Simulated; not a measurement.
# LiCNO: energy against volume in PBE, exact exchange and the RPA

The task here is to estimate one member of a computed series from the others.

Code: an electronic-structure code. PBE orbitals, norm-conserving pseudopotentials, plane waves. Spin-unpolarised throughout; all numbers are computed.

**The system as given**

The cell was relaxed beforehand with r2SCAN; volume changes: +0 %, -5 %, +5 %, -10 %, +10 %.

It is trigonal, R3m (No. 160); conventional cell a = 3.235 Å, c = 14.248 Å, 10.76 Å³ an atom. Li has 3 N at 2.15 Å and 3 O at 2.27 Å; C has 1 N at 1.18 Å and 1 O at 1.21 Å; N has 1 C at 1.18 Å; O has 1 C at 1.21 Å.

Coordinates:

```xyz
4
Lattice="1.6177 0.9340 4.7492 -1.6177 0.9340 4.7492 0.0000 -1.8680 4.7492" Properties=species:S:1:pos:R:3 pbc="T T T"
Li    0.0000    0.0000    0.0938
C     0.0000    0.0000    7.0826
N     0.0000    0.0000    5.8995
O     0.0000    0.0000    8.2955
```

Set-up of the first run:

File input.yaml:

```yaml
crystal:
  lattice:
    - [1.6177003778, 0.9339797486, 4.7491938122]
    - [-1.6177003778, 0.9339797486, 4.7491938122]
    - [0.0, -1.8679594971, 4.7491938122]
  atoms:
    - { symbol: Li, position: [0.0065806977, 0.0065806977, 0.0065806977] }
    - { symbol: C, position: [0.4971090897, 0.4971090897, 0.4971090897] }
    - { symbol: "N", position: [0.4140686083, 0.4140686083, 0.4140686083] }
    - { symbol: O, position: [0.5822416043, 0.5822416043, 0.5822416043] }
kpoints:
  mp_grid: { grid: [4, 4, 4] }
hamiltonian:
  xc: pbe
  pseudopotentials: { kind: nc }
scf:
  occupations: { method: fixed }
output:
  rpa_energy:
    ecut_chi_ladder: [226, 253, 281, 312, 343]
    long_wavelength: optical_limit
basis:
  ecutwfc: 1240.0
```

Among the steps run: The unscaled cell; Volume -5 %; Volume +5 %; Volume -10 %; Volume +10 %.

One of the session's tables, all rows but one given; the rest of the session is left out.

It belongs to the step «The three curves». Energies in meV/atom from the unscaled cell:

```
volume (Å³/atom)   PBE  exact exchange  EXX+RPA  RPA correlation
           9.687  80.5            12.3     71.5             59.2
          10.225  25.0            -9.2     21.5             30.7
          10.763   0.0             0.0      0.0              0.0
          11.301     ?               ?        ?                ?
          11.840  16.9            85.3     22.7            -62.7
```

Q: Estimate the row for volume (Å³/atom) = 11.301 from the others.

Worked estimate for «PBE». A straight line through the neighbours (10.763, 0.0) and (11.840, 16.9) gives 0.0 + (16.9 − 0.0) × (11.301 − 10.763) / (11.840 − 10.763) = 8.4; a parabola fitted to 3 rows on both sides gives -2.7.

The run gave: PBE: -1.0; exact exchange: 33.2; EXX+RPA: 2.3; RPA correlation: -30.9. In «PBE» the line misses by +9.4 and the parabola by -1.7.

Time and hardware: 5 timed runs behind this (inputs of 4 atoms) took 6.1 to 9.4 min of wall time each (median 8 min), on one NVIDIA H100 GPU, with 2 threads of AMD EPYC 7R13 (Zen 3). The hosts were shared, and the program was a development build.
